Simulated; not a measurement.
**Two-dimensional strain map in GaN**

Theory: DFT PBE, scalar-relativistic, plane waves, PAW. Settings: plane waves to 420 eV, k-mesh 12×12×6 (Γ-centred), Gaussian smearing 0.05 eV. No spin polarisation. Energies are free energies at this smearing, counted from the undisturbed cell; pressure is positive in compression.

Reference structure (relaxed at this level):

```
Ga N
1.0
     3.21843    0.00000    0.00000
    -1.60921    2.78724    0.00000
     0.00000    0.00000    5.24303
Ga N
2 2
Direct
  0.33333 0.66667 0.99913
  0.66667 0.33333 0.49913
  0.33333 0.66667 0.37587
  0.66667 0.33333 0.87587
```

The cell is strained by p along both x and y and by q along z, fractional coordinates fixed. Points are written (p, q).

p was sampled at -0.030, -0.015, 0.000, 0.015, 0.030 and q at -0.030, -0.015, 0.000, 0.015, 0.030.

**Question.** Where on the computed points is the energy highest, and how high?

**Answer.** At (-0.030, -0.030): 56.9 meV/atom.

**Question.** Away from (0, 0), which computed point is lowest?

**Answer.** (0.000, 0.015): 3.2 meV/atom.

The map, in meV/atom:

| p \ q | -0.030 | -0.015 | 0.000 | 0.015 | 0.030 |
| --- | --- | --- | --- | --- | --- |
| -0.030 | 56.9 | 41.3 | 33.7 | 33.0 | 38.3 |
| -0.015 | 26.8 | 13.5 | 8.0 | 9.3 | 16.6 |
| 0.000 | 14.6 | 3.5 | 0.0 | 3.2 | 12.2 |
| 0.015 | 18.1 | 8.9 | 7.3 | 12.2 | 22.7 |
| 0.030 | 35.0 | 27.7 | 27.8 | 34.2 | 46.2 |

Run times: 25 of the runs behind this (PBE single point; inputs of 4 atoms) took 1.1 to 2.7 s of wall time each (median 1.2 s), on 2 threads of AMD EPYC 9R45 (Zen 5) or Arm Neoverse V2. Launch command: `dft run input.yaml --threads 2 --pin off --max-ram 5120MiB --backend cpu --events-out ev --progress --plain --runs-dir out`. The hosts were shared, and the program was a development build.
